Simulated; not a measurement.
## CsBr (Pm-3m), a vibration from a frozen displacement

Method: DFT PBE, scalar-relativistic, plane waves, PAW. Settings: plane waves to 420 eV, k-mesh 6×6×6 (Γ-centred), Gaussian smearing 0.05 eV. Spin–orbit coupling is left out, which matters for the heavy elements here. No spin polarisation. Energies are free energies at this smearing, counted from the undisturbed cell; pressure is positive in compression.

Zero of the scan (as given, not relaxed at this level; it stands at 1.1 GPa):

```xyz
2
Lattice="4.2860 0.0000 0.0000 0.0000 4.2860 0.0000 0.0000 0.0000 4.2860" Properties=species:S:1:pos:R:3 pbc="T T T"
Cs    0.0000    0.0000    0.0000
Br    2.1430    2.1430    2.1430
```

Every Cs atom is moved by x along the Cartesian unit vector (1.000, 0.000, 0.000); the cell and all other atoms stay fixed. The cell's volume is 78.73 Å³; the moved atoms weigh 132.905 u together and the others 79.904 u. Some rows repeat others by symmetry and weren't run.

| x (Å) | ΔE (meV/cell) | total force on the moved atoms along the move (eV/Å) | pressure (GPa) |
| --- | --- | --- | --- |
| -0.2000 | 17.68 | 0.1779 | 1.2360 |
| -0.1750 | 13.52 | 0.1552 | 1.1932 |
| -0.1500 | 9.92 | 0.1327 | 1.1560 |
| -0.1250 | 6.88 | 0.1104 | 1.1246 |
| -0.1000 | 4.40 | 0.0882 | 1.0988 |
| -0.0750 | 2.47 | 0.0660 | 1.0788 |
| -0.0500 | 1.10 | 0.0440 | 1.0645 |
| -0.0250 | 0.27 | 0.0220 | 1.0559 |
| 0.0000 | 0.00 | 0.0000 | 1.0530 |
| 0.0250 | 0.27 | -0.0220 | 1.0559 |
| 0.0500 | 1.10 | -0.0440 | 1.0645 |
| 0.0750 | 2.47 | -0.0660 | 1.0788 |
| 0.1000 | 4.40 | -0.0882 | 1.0988 |
| 0.1250 | 6.88 | -0.1104 | 1.1246 |
| 0.1500 | 9.92 | -0.1327 | 1.1560 |
| 0.1750 | 13.52 | -0.1552 | 1.1932 |
| 0.2000 | 17.68 | -0.1779 | 1.2360 |

**Question.** What frequency belongs to this motion?

**Answer.** The force constant is k = −dF/dx = 0.880 eV/Å², from the parabola through x = -0.0250, 0 and 0.0250. In every cell the moved atoms swing against the rest, so the mass is μ = m₁m₂/(m₁ + m₂) = 49.902 u, and ν̃ = 521.5 cm⁻¹ × √(|k|/μ) = 69 cm⁻¹, at this cell's pressure of 1.1 GPa. To first order in x, and within 1 %, the force on every atom lies along the move and, within each of the two groups, in proportion to the atom's mass, so this is itself a mode at the zone centre of this cell, taken without macroscopic field (the transverse frequency in a polar insulator).

**Question.** How far does the harmonic law reach?

**Answer.** At x = -0.200 Å, kx²/2 = 17.60 meV against the computed 17.68 meV (+0.5 %): the well is still close to harmonic there.

Timing: 9 of the runs behind this (PBE single point; inputs of 2 atoms) took 2 to 4.9 s of wall time each (median 4.8 s), on one thread of Arm Neoverse V1 (where recorded). Launch command of the longest: `dft run input.yaml --threads 1 --pin off --max-ram 1228MiB --backend cpu --events-out ev --progress --plain --runs-dir out`. Some hosts were shared, so the times are rough. The program was a development build.
